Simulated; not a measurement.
**TiNi: energy and pressure over a range of volumes**

Aim: scale the cell of TiNi up and down at fixed shape and fractional positions, and get the equilibrium volume and bulk modulus with LAPW, PAW and all-electron datasets made for the crystal.

Method: DFT PBE, scalar-relativistic.

### 1 Starting point

The structure is cubic, space group Pm-3m (No. 221). The conventional cell has a = 3.015 Å, b = 3.015 Å, c = 3.015 Å, α = 90.00°, β = 90.00°, γ = 90.00°. Ti (site symmetry m-3m) is surrounded by 8 Ni at 2.61 Å. Around Ni (site symmetry m-3m) lie 8 Ti at 2.61 Å.

Structure file:

```cif
data_structure
_symmetry_space_group_name_H-M 'Pm-3m'
_symmetry_Int_Tables_number 221
_cell_length_a 3.0150
_cell_length_b 3.0150
_cell_length_c 3.0150
_cell_angle_alpha 90.000
_cell_angle_beta 90.000
_cell_angle_gamma 90.000
_cell_volume 27.41
loop_
_atom_site_label
_atom_site_type_symbol
_atom_site_symmetry_multiplicity
_atom_site_Wyckoff_symbol
_atom_site_fract_x
_atom_site_fract_y
_atom_site_fract_z
_atom_site_occupancy
Ti1 Ti 1 b 0.50000 0.50000 0.50000 1
Ni1 Ni 1 a 0.00000 0.00000 0.00000 1
```

The file gives the conventional cell by its symmetry; the runs use the cell typed in the input.

Structure: COD 1100132, as refined from experiment and not relaxed.

Atoms are numbered in the order of the input: Ti1, Ni2.

### 2 Volume × 0.96, LAPW

The input, input.yaml:

```yaml
crystal:
  lattice:
    - [2.9742517616, 0.0, 0.0]
    - [0.0, 2.9742517616, 0.0]
    - [0.0, 0.0, 2.9742517616]
  atoms:
    - { symbol: Ti, position: [0.5, 0.5, 0.5] }
    - { symbol: Ni, position: [0.0, 0.0, 0.0], spin: 1.5 }
magnetization:
  spin_polarized: true
kpoints:
  mp_grid: { grid: [12, 12, 12] }
scf:
  occupations: { method: fermi_dirac, width: 0.05 }
hamiltonian:
  xc: pbe
  pseudopotentials: { kind: all_electron, lapw: { basis_error: 0.001 } }
output:
  forces: true
  stress: true
  eigenvalues: true
```

Log, shortened:

```text
LAPW: plane waves up to 8.611 Å⁻¹, error target 1.0e-3 eV per atom; small_component_spin mean_spin; Ti in spheres of 1.281 Å, 12 of its electrons in bands, Dirac shells []; Ni in spheres of 1.295 Å, 18 of its electrons in bands, Dirac shells []
[...]
Pseudopotentials: kind: all_electron
Pseudopotential: Ti, LAPW, valence charge 12, Koelling and Harmon's equation, gaussian nucleus
Pseudopotential: Ni, LAPW, valence charge 18, Koelling and Harmon's equation, gaussian nucleus
Functional definition: PBE
[...]
Crystal: 2 atoms, lattice volume = 26.311 Å³
Basis set: ecut = 282.50203689914736 eV, 257 PW (Γ), exchange–correlation at level 2
Bands: 20, of which v1, the nominal top of the filled ones, is band 15 counted from 1 (14 counted from 0)
Symmetry: 48 space group operations
Space group: Pm-3m (ITA 221), of the structure as read, at distance tolerance 3.0e-5 Å
Magnetic group: BNS 221.92 (UNI 1594), of the structure as read, at distance tolerance 3.0e-5 Å
k-points: 84 of 1728
[...]
Starting moments: Σ|m| = 1.5 μB on 1 of 2 sites
[...]
SCF iter   1: F=—  HF=-64617.654445 eV  |F-HF|=—  |Δ(HF+E_count)|=         —  Δρ=6.14e-2 (↑3.15e-2 ↓6.14e-2)  dr2=1.60e0  dr2_m=3.56e-1  M=0.257 μB ∫|m|=0.264 μB  β_m=0.30  ethr=5.33e-3  ⟨swp⟩=2.0  Hψ=22873  notcnv=0
[...]
SCF iter  14: F=-64616.901251 eV  HF=-64616.901251 eV  |F-HF|=7.35e-10  |Δ(HF+E_count)|=  2.69e-10  Δρ=2.86e-7 (↑2.47e-7 ↓2.86e-7)  dr2=1.09e-10  dr2_m=1.21e-12  M=0.000 μB ∫|m|=0.000 μB  ethr=1.23e-12 (applied; sched 1.00e-12)  ⟨swp⟩=3.0  Hψ=10270  notcnv=0
[...]
WARN: the starting moments were not kept: the SCF closed with an absolute magnetisation of 1.4e-5 μB, where they sum to 1.5 μB in size (1 site). That is at most 0.1 of that sum. Measured as dr2_m measures the in/out step, that magnetisation stands 2.8e-11 eV from none, at or under the [...]
SCF converged after 14 iterations
Magnetization: 0.0000 μB (15.0000 up, 15.0000 down)
Absolute magnetization: 0.0000 μB (∫|ρ↑−ρ↓|)
Spin contamination: 0.0000 ħ² per cell (⟨S²⟩ above its minimum at these occupations)
Per-site moments (μB) at R_I (Å): [(9.138022864618733e-6, 1.2810789062717303), (3.908081717796108e-6, 1.2946986381424106)]
Free energy (F): -64616.901251 eV
[...]
E sigma→0 (E₀):  -64616.888257 eV
Entropy (-TS):   -0.025989 eV (-12.994 meV/atom)
Fermi energy:    17.108784 eV
[...]
--- Forces (eV/Å), atoms counted from 1 ---
  atom   1  Ti    -0.00000000    -0.00000000     0.00000000
  atom   2  Ni    -0.00000000    -0.00000000    -0.00000000
[...]
--- Stress (GPa, compression-positive) ---
        6.237516      -0.000000       0.000000
       -0.000000       6.237516       0.000000
        0.000000       0.000000       6.237516
  P = ⅓ Tr σ = 6.2375 GPa (62.375 kbar)
--- Band table (eV; the first three rows and the last of 168) ---
  k-point 0 ↑: bands = ["-86.4888", "-46.8735", "-46.8735", "-46.8735", "-40.0053", "-16.1140", "-16.1140", "-16.1140", "9.1766", "13.1072", "13.1072", "15.0656", "15.0656", "15.0656", "17.5614", "17.5614", "19.7533", "19.7533", "19.7533", "25.8384"]
[...]
```

It took 27 s on 1 thread, shared host.

Result: pressure 6.24 GPa; no gap; the start moments died away.

### 3 Volume × 0.96, PAW

input.yaml, as its differences from that of step 2:

```diff
@@ -16,3 +16,3 @@
   xc: pbe
-  pseudopotentials: { kind: all_electron, lapw: { basis_error: 0.001 } }
+  pseudopotentials: { kind: paw }
 output:
@@ -21 +21,2 @@
   eigenvalues: true
+  efg: { contact_densities: true }
```

Log, shortened:

```text
[...]
Pseudopotentials: kind: paw
Pseudopotential: Ti, paw, valence charge 12, recommended cutoff 420 eV (normal)
Pseudopotential: Ni, paw, valence charge 18, recommended cutoff 420 eV (normal)
Functional definition: PBE
[...]
Crystal: 2 atoms, lattice volume = 26.311 Å³
Basis set: ecut = 420 eV, 485 PW (Γ), exchange–correlation on 40×40×40 points (8 copies of the dense FFT grid, shifted against one another)
Bands: 20, of which v1, the nominal top of the filled ones, is band 15 counted from 1 (14 counted from 0)
Symmetry: 48 space group operations
Space group: Pm-3m (ITA 221), of the structure as read, at distance tolerance 3.0e-5 Å
Magnetic group: BNS 221.92 (UNI 1594), of the structure as read, at distance tolerance 3.0e-5 Å
k-points: 84 of 1728
[...]
Starting moments: Σ|m| = 1.5 μB on 1 of 2 sites
[...]
WARN: the starting moments were not kept: the SCF closed with an absolute magnetisation of 1.4e-5 μB, where they sum to 1.5 μB in size (1 site). That is at most 0.1 of that sum. Measured as dr2_m measures the in/out step, that magnetisation stands 8.7e-11 eV from none, at or under the [...]
Free energy (F): -8340.098157 eV
[...]
E sigma→0 (E₀):  -8340.085158 eV
Entropy (-TS):   -0.025998 eV (-12.999 meV/atom)
Fermi energy:    16.786090 eV
[...]
--- Forces (eV/Å), atoms counted from 1 ---
  atom   1  Ti     0.00000000    -0.00000000    -0.00000000
  atom   2  Ni    -0.00000000     0.00000000    -0.00000000
[...]
--- Stress (GPa, compression-positive) ---
        6.299991      -0.000000       0.000000
        0.000000       6.299991       0.000000
        0.000000       0.000000       6.299991
  P = ⅓ Tr σ = 6.3000 GPa (63.000 kbar)
--- PAW observables at the nuclei: V_zz in 10²¹ V/m², potentials from the cell's mean, atoms counted from 1 ---
  atom   1  Ti V_zz =    -0.000000   η = 0.0000   by run symmetry: forbidden
            electrostatic potential = -2534.317065 V   contact ρ = 56790.991456 e/Å³   contact ρ_s (e/Å³): all electrons -0.000002, valence +0.000016
  atom   2  Ni V_zz =    +0.000000   η = 0.0000   by run symmetry: forbidden
            electrostatic potential = -3574.435877 V   contact ρ = 130419.229857 e/Å³   contact ρ_s (e/Å³): all electrons -0.000004, valence +0.000005
--- Band table (eV; the first three rows and the last of 168) ---
[... band rows left out ...]
[...]
```

Run time: 6.2 s. Hardware: 1 thread, shared host.

Read from it: pressure 6.30 GPa; no gap; the start moments died away.

### 4 Volume × 0.96, crystal datasets

input.yaml, as its differences from that of step 3:

```diff
@@ -16,3 +16,3 @@
   xc: pbe
-  pseudopotentials: { kind: paw }
+  pseudopotentials: { kind: all_electron, datasets: crystal }
 output:
```

Log, shortened:

```text
[...]
band count auto-derived: 21 (N_el = 30.0; filled up to band 15; 20 by the electrons, moments and atoms)
[...]
Pseudopotentials: kind: all_electron
Pseudopotential: Ti, paw, valence charge 12, recommended cutoff 280 eV (normal), Koelling and Harmon's equation, gaussian nucleus
Pseudopotential: Ni, paw, valence charge 18, recommended cutoff 280 eV (normal), Koelling and Harmon's equation, gaussian nucleus
Functional definition: PBE
[...]
a search for the magnetic state begins, with frozen cores and fixed partial waves. It gives no result and prints no iterations
the search for the magnetic state of this step took 14 SCF iterations with frozen cores. It stayed in its first state, in which the spheres begin
Crystal: 2 atoms, lattice volume = 26.311 Å³
Basis set: ecut = 280 eV, 257 PW (Γ), exchange–correlation on 36×36×36 points (8 copies of the dense FFT grid, shifted against one another)
Bands: 21, of which v1, the nominal top of the filled ones, is band 15 counted from 1 (14 counted from 0)
[...]
WARN: the starting moments were not kept: the SCF closed with an absolute magnetisation of 4.8e-6 μB, where they sum to 1.5 μB in size (1 site). That is at most 0.1 of that sum. Measured as dr2_m measures the in/out step, that magnetisation stands 7.4e-12 eV from none, at or under the [...]
  atom   1  Ti     0.00000000    -0.00000000     0.00000000
  atom   2  Ni     0.00000000    -0.00000000    -0.00000000
[...]
--- Stress (GPa, compression-positive) ---
        6.237113      -0.000000       0.000000
       -0.000000       6.237113       0.000000
        0.000000       0.000000       6.237113
  P = ⅓ Tr σ = 6.2371 GPa (62.371 kbar)
--- PAW observables at the nuclei: V_zz in 10²¹ V/m², potentials from the cell's mean, atoms counted from 1 ---
  atom   1  Ti V_zz =    +0.000000   η = 0.0000   by run symmetry: forbidden
            electrostatic potential = -2534.189079 V   contact ρ = 56838.403564 e/Å³   contact ρ_s (e/Å³): all electrons +0.000000, valence +0.000005
  atom   2  Ni V_zz =    +0.000000   η = 0.0000   by run symmetry: forbidden
            electrostatic potential = -3574.483134 V   contact ρ = 130490.587662 e/Å³   contact ρ_s (e/Å³): all electrons +0.000000, valence +0.000006
--- Band table (eV; the first three rows and the last of 168) ---
  k-point 0 ↑: bands = ["-86.4889", "-46.8735", "-46.8735", "-46.8735", "-40.0053", "-16.1140", "-16.1140", "-16.1140", "9.1766", "13.1072", "13.1072", "15.0655", "15.0655", "15.0655", "17.5613", "17.5613", "19.7532", "19.7532", "19.7532"]
[...]
```

Wall time 25 s (1 thread, shared host).

In short: pressure 6.24 GPa; no gap; the start moments died away.

### 5 Volume × 0.98, LAPW

The input, input.yaml:

```yaml
crystal:
  lattice:
    - [2.994764491, 0.0, 0.0]
    - [0.0, 2.994764491, 0.0]
    - [0.0, 0.0, 2.994764491]
  atoms:
    - { symbol: Ti, position: [0.5, 0.5, 0.5] }
    - { symbol: Ni, position: [0.0, 0.0, 0.0], spin: 1.5 }
magnetization:
  spin_polarized: true
kpoints:
  mp_grid: { grid: [12, 12, 12] }
scf:
  occupations: { method: fermi_dirac, width: 0.05 }
hamiltonian:
  xc: pbe
  pseudopotentials: { kind: all_electron, lapw: { basis_error: 0.001 } }
output:
  forces: true
  stress: true
  eigenvalues: true
```

Log, shortened:

```text
LAPW: plane waves up to 8.546 Å⁻¹, error target 1.0e-3 eV per atom; small_component_spin mean_spin; Ti in spheres of 1.291 Å, 12 of its electrons in bands, Dirac shells []; Ni in spheres of 1.303 Å, 18 of its electrons in bands, Dirac shells []
[...]
Pseudopotentials: kind: all_electron
Pseudopotential: Ti, LAPW, valence charge 12, Koelling and Harmon's equation, gaussian nucleus
Pseudopotential: Ni, LAPW, valence charge 18, Koelling and Harmon's equation, gaussian nucleus
Functional definition: PBE
[...]
Crystal: 2 atoms, lattice volume = 26.859 Å³
Basis set: ecut = 278.2521547861344 eV, 257 PW (Γ), exchange–correlation at level 2
Bands: 20, of which v1, the nominal top of the filled ones, is band 15 counted from 1 (14 counted from 0)
Symmetry: 48 space group operations
Space group: Pm-3m (ITA 221), of the structure as read, at distance tolerance 3.0e-5 Å
Magnetic group: BNS 221.92 (UNI 1594), of the structure as read, at distance tolerance 3.0e-5 Å
k-points: 84 of 1728
[...]
WARN: the starting moments were not kept: the SCF closed with an absolute magnetisation of 3.0e-6 μB, where they sum to 1.5 μB in size (1 site). That is at most 0.1 of that sum. Measured as dr2_m measures the in/out step, that magnetisation stands 8.6e-13 eV from none, at or under the [...]
SCF converged after 15 iterations
Magnetization: -0.0000 μB (15.0000 up, 15.0000 down)
Absolute magnetization: 0.0000 μB (∫|ρ↑−ρ↓|)
Spin contamination: 0.0000 ħ² per cell (⟨S²⟩ above its minimum at these occupations)
Per-site moments (μB) at R_I (Å): [(-1.5290985775351373e-6, 1.2905417633818872), (-8.803517470568067e-7, 1.3030003255288976)]
Free energy (F): -64616.916225 eV
[...]
E sigma→0 (E₀):  -64616.902897 eV
Entropy (-TS):   -0.026656 eV (-13.328 meV/atom)
Fermi energy:    16.691326 eV
[...]
--- Forces (eV/Å), atoms counted from 1 ---
  atom   1  Ti     0.00000000     0.00000000     0.00000000
  atom   2  Ni    -0.00000000    -0.00000000     0.00000000
[...]
--- Stress (GPa, compression-positive) ---
        2.581595       0.000000       0.000000
        0.000000       2.581595       0.000000
        0.000000       0.000000       2.581595
  P = ⅓ Tr σ = 2.5816 GPa (25.816 kbar)
--- Band table (eV; the first three rows and the last of 168) ---
[... band rows left out ...]
[...]
```

Wall time 30 s (1 thread, shared host).

Read from it: pressure 2.58 GPa; no gap; the start moments died away.

### 6 Volume × 0.98, PAW

input.yaml, as its differences from that of step 5:

```diff
@@ -16,3 +16,3 @@
   xc: pbe
-  pseudopotentials: { kind: all_electron, lapw: { basis_error: 0.001 } }
+  pseudopotentials: { kind: paw }
 output:
@@ -21 +21,2 @@
   eigenvalues: true
+  efg: { contact_densities: true }
```

Log, shortened:

```text
[...]
Pseudopotentials: kind: paw
Pseudopotential: Ti, paw, valence charge 12, recommended cutoff 420 eV (normal)
Pseudopotential: Ni, paw, valence charge 18, recommended cutoff 420 eV (normal)
Functional definition: PBE
[...]
Crystal: 2 atoms, lattice volume = 26.859 Å³
Basis set: ecut = 420 eV, 515 PW (Γ), exchange–correlation on 48×48×48 points (8 copies of the dense FFT grid, shifted against one another)
Bands: 20, of which v1, the nominal top of the filled ones, is band 15 counted from 1 (14 counted from 0)
Symmetry: 48 space group operations
Space group: Pm-3m (ITA 221), of the structure as read, at distance tolerance 3.0e-5 Å
Magnetic group: BNS 221.92 (UNI 1594), of the structure as read, at distance tolerance 3.0e-5 Å
k-points: 84 of 1728
[...]
Starting moments: Σ|m| = 1.5 μB on 1 of 2 sites
[...]
WARN: the starting moments were not kept: the SCF closed with an absolute magnetisation of 9.7e-6 μB, where they sum to 1.5 μB in size (1 site). That is at most 0.1 of that sum. Measured as dr2_m measures the in/out step, that magnetisation stands 3.3e-11 eV from none, at or under the [...]
Free energy (F): -8340.113337 eV
[...]
E sigma→0 (E₀):  -8340.100005 eV
Entropy (-TS):   -0.026664 eV (-13.332 meV/atom)
Fermi energy:    16.375165 eV
[...]
--- Forces (eV/Å), atoms counted from 1 ---
  atom   1  Ti     0.00000000    -0.00000000    -0.00000000
  atom   2  Ni    -0.00000000     0.00000000    -0.00000000
[...]
--- Stress (GPa, compression-positive) ---
        2.641888       0.000000       0.000000
        0.000000       2.641888       0.000000
        0.000000       0.000000       2.641888
  P = ⅓ Tr σ = 2.6419 GPa (26.419 kbar)
--- PAW observables at the nuclei: V_zz in 10²¹ V/m², potentials from the cell's mean, atoms counted from 1 ---
  atom   1  Ti V_zz =    +0.000000   η = 0.0000   by run symmetry: forbidden
            electrostatic potential = -2533.821309 V   contact ρ = 56790.708883 e/Å³   contact ρ_s (e/Å³): all electrons -0.000001, valence +0.000011
  atom   2  Ni V_zz =    +0.000000   η = 0.0000   by run symmetry: forbidden
            electrostatic potential = -3574.048288 V   contact ρ = 130418.334457 e/Å³   contact ρ_s (e/Å³): all electrons -0.000003, valence +0.000001
--- Band table (eV; the first three rows and the last of 168) ---
[... band rows left out ...]
[...]
```

Wall time 7.4 s (1 thread, shared host).

This run gives: pressure 2.64 GPa; no gap; the start moments died away.

### 7 Volume × 1.02, LAPW

The input, input.yaml:

```yaml
crystal:
  lattice:
    - [3.0349674693, 0.0, 0.0]
    - [0.0, 3.0349674693, 0.0]
    - [0.0, 0.0, 3.0349674693]
  atoms:
    - { symbol: Ti, position: [0.5, 0.5, 0.5] }
    - { symbol: Ni, position: [0.0, 0.0, 0.0], spin: 1.5 }
magnetization:
  spin_polarized: true
kpoints:
  mp_grid: { grid: [12, 12, 12] }
scf:
  occupations: { method: fermi_dirac, width: 0.05 }
hamiltonian:
  xc: pbe
  pseudopotentials: { kind: all_electron, lapw: { basis_error: 0.001 } }
output:
  forces: true
  stress: true
  eigenvalues: true
```

Log, shortened:

```text
LAPW: plane waves up to 8.421 Å⁻¹, error target 1.0e-3 eV per atom; small_component_spin mean_spin; Ti in spheres of 1.309 Å, 12 of its electrons in bands, Dirac shells []; Ni in spheres of 1.319 Å, 18 of its electrons in bands, Dirac shells []
[...]
Pseudopotentials: kind: all_electron
Pseudopotential: Ti, LAPW, valence charge 12, Koelling and Harmon's equation, gaussian nucleus
Pseudopotential: Ni, LAPW, valence charge 18, Koelling and Harmon's equation, gaussian nucleus
Functional definition: PBE
[...]
Crystal: 2 atoms, lattice volume = 27.955 Å³
Basis set: ecut = 270.14910810908367 eV, 257 PW (Γ), exchange–correlation at level 2
Bands: 20, of which v1, the nominal top of the filled ones, is band 15 counted from 1 (14 counted from 0)
Symmetry: 48 space group operations
Space group: Pm-3m (ITA 221), of the structure as read, at distance tolerance 3.0e-5 Å
Magnetic group: BNS 221.92 (UNI 1594), of the structure as read, at distance tolerance 3.0e-5 Å
k-points: 84 of 1728
[...]
WARN: the starting moments were not kept: the SCF closed with an absolute magnetisation of 3.4e-6 μB, where they sum to 1.5 μB in size (1 site). That is at most 0.1 of that sum. Measured as dr2_m measures the in/out step, that magnetisation stands 1.0e-12 eV from none, at or under the [...]
SCF converged after 15 iterations
Magnetization: -0.0000 μB (15.0000 up, 15.0000 down)
Absolute magnetization: 0.0000 μB (∫|ρ↑−ρ↓|)
Spin contamination: 0.0000 ħ² per cell (⟨S²⟩ above its minimum at these occupations)
Per-site moments (μB) at R_I (Å): [(-1.4714977574215027e-6, 1.3090784938924114), (-1.4147622380278335e-6, 1.319280395015157)]
Free energy (F): -64616.911741 eV
[...]
E sigma→0 (E₀):  -64616.897824 eV
Entropy (-TS):   -0.027833 eV (-13.916 meV/atom)
Fermi energy:    15.904170 eV
[...]
--- Forces (eV/Å), atoms counted from 1 ---
  atom   1  Ti     0.00000000     0.00000000    -0.00000000
  atom   2  Ni    -0.00000000     0.00000000    -0.00000000
[...]
--- Stress (GPa, compression-positive) ---
       -3.670429       0.000000       0.000000
        0.000000      -3.670429       0.000000
        0.000000       0.000000      -3.670429
  P = ⅓ Tr σ = -3.6704 GPa (-36.704 kbar)
--- Band table (eV; the first three rows and the last of 168) ---
[... band rows left out ...]
[...]
```

It took 31 s on 1 thread, shared host.

Read from it: pressure -3.67 GPa; no gap; the start moments died away.

### 8 Volume × 1.02, PAW

input.yaml, as its differences from that of step 7:

```diff
@@ -16,3 +16,3 @@
   xc: pbe
-  pseudopotentials: { kind: all_electron, lapw: { basis_error: 0.001 } }
+  pseudopotentials: { kind: paw }
 output:
@@ -21 +21,2 @@
   eigenvalues: true
+  efg: { contact_densities: true }
```

Log, shortened:

```text
[...]
Pseudopotentials: kind: paw
Pseudopotential: Ti, paw, valence charge 12, recommended cutoff 420 eV (normal)
Pseudopotential: Ni, paw, valence charge 18, recommended cutoff 420 eV (normal)
Functional definition: PBE
[...]
Crystal: 2 atoms, lattice volume = 27.955 Å³
Basis set: ecut = 420 eV, 515 PW (Γ), exchange–correlation on 48×48×48 points (8 copies of the dense FFT grid, shifted against one another)
Bands: 20, of which v1, the nominal top of the filled ones, is band 15 counted from 1 (14 counted from 0)
Symmetry: 48 space group operations
Space group: Pm-3m (ITA 221), of the structure as read, at distance tolerance 3.0e-5 Å
Magnetic group: BNS 221.92 (UNI 1594), of the structure as read, at distance tolerance 3.0e-5 Å
k-points: 84 of 1728
[...]
Starting moments: Σ|m| = 1.5 μB on 1 of 2 sites
[...]
WARN: the starting moments were not kept: the SCF closed with an absolute magnetisation of 2.7e-5 μB, where they sum to 1.5 μB in size (1 site). That is at most 0.1 of that sum. Measured as dr2_m measures the in/out step, that magnetisation stands 3.0e-10 eV from none, at or under the [...]
Free energy (F): -8340.109240 eV
[...]
E sigma→0 (E₀):  -8340.095321 eV
Entropy (-TS):   -0.027837 eV (-13.919 meV/atom)
Fermi energy:    15.600252 eV
[...]
--- Forces (eV/Å), atoms counted from 1 ---
  atom   1  Ti     0.00000000    -0.00000000     0.00000000
  atom   2  Ni    -0.00000000     0.00000000    -0.00000000
[...]
--- Stress (GPa, compression-positive) ---
       -3.617617      -0.000000       0.000000
       -0.000000      -3.617617       0.000000
        0.000000       0.000000      -3.617617
  P = ⅓ Tr σ = -3.6176 GPa (-36.176 kbar)
--- PAW observables at the nuclei: V_zz in 10²¹ V/m², potentials from the cell's mean, atoms counted from 1 ---
  atom   1  Ti V_zz =    +0.000000   η = 0.0000   by run symmetry: forbidden
            electrostatic potential = -2532.886347 V   contact ρ = 56790.166844 e/Å³   contact ρ_s (e/Å³): all electrons -0.000001, valence +0.000029
  atom   2  Ni V_zz =    -0.000000   η = 0.0000   by run symmetry: forbidden
            electrostatic potential = -3573.316976 V   contact ρ = 130416.637359 e/Å³   contact ρ_s (e/Å³): all electrons +0.000001, valence +0.000019
--- Band table (eV; the first three rows and the last of 168) ---
[... band rows left out ...]
[...]
```

It took 7 s on 1 thread, shared host.

In short: pressure -3.62 GPa; no gap; the start moments died away.

[end of part 1 of 2]
